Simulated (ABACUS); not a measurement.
The system is TlCl.

```
Tl Cl
1.0
     3.83400    0.00000    0.00000
     0.00000    3.83400    0.00000
     0.00000    0.00000    3.83400
Tl Cl
1 1
Direct
  0.00000 0.00000 0.00000
  0.50000 0.50000 0.50000
```

* Program: ABACUS 3.10.1
* Task: single point
* Functional: PBE
* Potentials or basis: PseudoDojo NC SR 0.4.1 PBE standard
* Cutoff: 830 eV
* Density cutoff: 3320 eV
* Basis: plane waves
* k mesh: 7 × 7 × 7
* Occupations: fermi-dirac, width 0.05 eV
* Spin: no spin polarisation

On this cell: pressure 1.2 GPa; largest force zero by symmetry; band gap on the k mesh 2.54 eV, direct.

The same run follows on a disturbed copy (atoms moved at random, drawn with an rms of 0.05 Å):

```
CELL_PARAMETERS angstrom
3.83400 0.00000 0.00000
0.00000 3.83400 0.00000
0.00000 0.00000 3.83400
ATOMIC_POSITIONS crystal
Tl 0.98993 0.00856 0.01465
Cl 0.49742 0.50706 0.49637
```

Task: What does the disturbed cell give?

Result: The energy moves by +0.4 meV/atom; pressure 1.3 GPa; largest force 0.022 eV/Å; band gap on the k mesh 2.54 eV, indirect (least direct gap 2.55 eV).

Forces on the atoms (eV/Å):
```
Tl   0.008 -0.002 -0.020
Cl  -0.008  0.002  0.020
```

Caveats: spin-orbit coupling is left out, which as a rule narrows the gap of such compounds by several tenths of an eV; an odd mesh through Γ misses points on the zone boundary, where band edges often lie.

Of two timed runs behind this (PBE single point; inputs of 2 atoms), the shorter needed 3.7 s of wall time and the longer 26 s, on 4 MPI ranks of Intel Xeon Platinum 8559C (Emerald Rapids). Launch command: `OMP_NUM_THREADS=1 mpirun -np 4 abacus > log`. The hosts were shared with other jobs, which can slow a run.
